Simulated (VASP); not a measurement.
Wanted: the native input for a VASP 6.6.1 run.

| Quantity | Value |
| --- | --- |
| Task | single point |
| Functional | PBE |
| Potentials or basis | VASP PAW PBE potentials, release 64 (Ti_sv, Si) |
| Cutoff | 520 eV |
| k mesh | 15 × 15 × 11 |
| Occupations | gaussian, width 0.02 eV |
| Spin | no spin polarisation |
| Dipole correction | no |
| Further INCAR settings | ALGO = Fast; EDIFF = 1e-06; NBANDS = 15 |

The structure of TiSi lies in POSCAR:

```
TiSi
1.0
    1.8161780000     -2.1176240000      0.0000000000
    1.8161780000      2.1176240000      0.0000000000
    0.0000000000      0.0000000000      3.8039340000
Ti Si
1 1
Direct
    0.5000000000      0.5000000000      0.0262885739
    0.0000000000      0.0000000000      0.5000000000
```

The cell comes from a database or a generator and needn't be the stable form of this composition.

One way to write it, as run:

INCAR

```
SYSTEM = TiSi
ALGO     = Fast           ! electronic algorithm
EDIFF    = 1E-6           ! SCF threshold, eV
ENCUT    = 520            ! plane-wave cutoff, eV
GGA      = PE             ! functional
ISIF     = 2              ! what is computed and relaxed
ISMEAR   = 0              ! smearing method
LASPH    = .TRUE.         ! aspherical terms in the spheres
LCHARG   = .TRUE.         ! write CHGCAR
LELF     = .TRUE.         ! ELF
LREAL    = .FALSE.        ! projectors in reciprocal space
LVHAR    = .TRUE.       
LWAVE    = .FALSE.        ! write WAVECAR
NBANDS   = 15             ! bands
NELM     = 100            ! most SCF steps
PREC     = Accurate       ! precision mode
SIGMA    = 0.02           ! smearing width, eV
```

KPOINTS

```
k-points
0
G
  15 15 11
  0 0 0
```

Potentials or basis: VASP PAW PBE potentials, release 64 (Ti_sv, Si).

Run with:

```sh
$ cat potpaw_PBE.64/Ti_sv/POTCAR potpaw_PBE.64/Si/POTCAR > POTCAR
$ mpirun -np 1 vasp_std > vasp.out
```

Results of the run:

```
Pressure               : 0.6 GPa
Largest force          : 0.813 eV/Å
Band gap on the k mesh : none (metal or under the smearing width)
```

It took 2.3 min on 1 thread of Intel(R) Xeon(R) Platinum 8488C (Sapphire Rapids), on a shared host, peak memory 0.27 GiB.
